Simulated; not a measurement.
The system is GdNi.

```
Gd Ni
1.0
     1.88900   -5.18250    0.00000
     1.88900    5.18250    0.00000
     0.00000    0.00000    4.22100
Gd Ni
2 2
Direct
  0.14000 0.86000 0.75000
  0.86000 0.14000 0.25000
  0.42800 0.57200 0.75000
  0.57200 0.42800 0.25000
```

| Item | Value |
| --- | --- |
| Program | unnamed code |
| Task | relaxation of cell and atoms |
| Functional | BLYP |
| Potentials or basis | built-in PAW |
| Cutoff | 420 eV (not typed: the program's choice for these potentials) |
| k mesh | 8 × 8 × 6 |
| Occupations | fermi-dirac, width 0.05 eV |
| Spin | collinear spin, ferromagnetic start |
| Starting moments | [7.0, 7.0, 1.0, 1.0] μB |

At the start: volume 20.66 Å³/atom.

How do energy, volume and symmetry change on relaxing?

It ends after 6 steps and the volume is 21.57 Å³/atom (+4.4 %); space group Cmcm (No. 63, to 0.05 Å); moment 14.28 μB per cell.

Step by step:
```tsv
step	energy change (eV)	largest force (eV/Å)	volume (Å³)
1	0.0000	0.1808	82.65
2	-0.0406	0.0953	86.58
3	-0.0432	0.0463	86.38
4	-0.0441	0.0034	86.26
5	-0.0441	0.0020	86.29
6	-0.0455	0.0021	86.29
```

Final structure:
```cif
data_structure
_symmetry_space_group_name_H-M 'P 1'
_symmetry_Int_Tables_number 1
_cell_length_a 5.6187
_cell_length_b 5.6187
_cell_length_c 4.2479
_cell_angle_alpha 90.000
_cell_angle_beta 90.000
_cell_angle_gamma 139.951
_cell_volume 86.29
loop_
_atom_site_label
_atom_site_type_symbol
_atom_site_fract_x
_atom_site_fract_y
_atom_site_fract_z
_atom_site_occupancy
Gd1 Gd 0.13768 0.86232 0.75000 1
Gd2 Gd 0.86232 0.13768 0.25000 1
Ni1 Ni 0.42454 0.57546 0.75000 1
Ni2 Ni 0.57546 0.42454 0.25000 1
```

Caveat: the plane-wave basis is chosen anew once the cell has moved, so the energies of steps on either side of that aren't comparable; without U or exact exchange the f levels are misplaced, which can shift volumes; the PAW data sets come from PBE, with cores solved anew for the run's functional, which leaves a small shift of forces and pressure.

Cost: the BLYP cell relaxation behind this (4 atoms in its input) needed 1.9 min (wall time) on 2 threads of Intel Xeon Platinum 8488C (Sapphire Rapids), with a peak memory of 0.9 GiB. Command: `dft run input.yaml --threads 2 --pin off --max-ram 5632MiB --backend cpu --events-out ev --progress --plain --runs-dir out`. The host was shared, so the time is rough. The program was a development build.
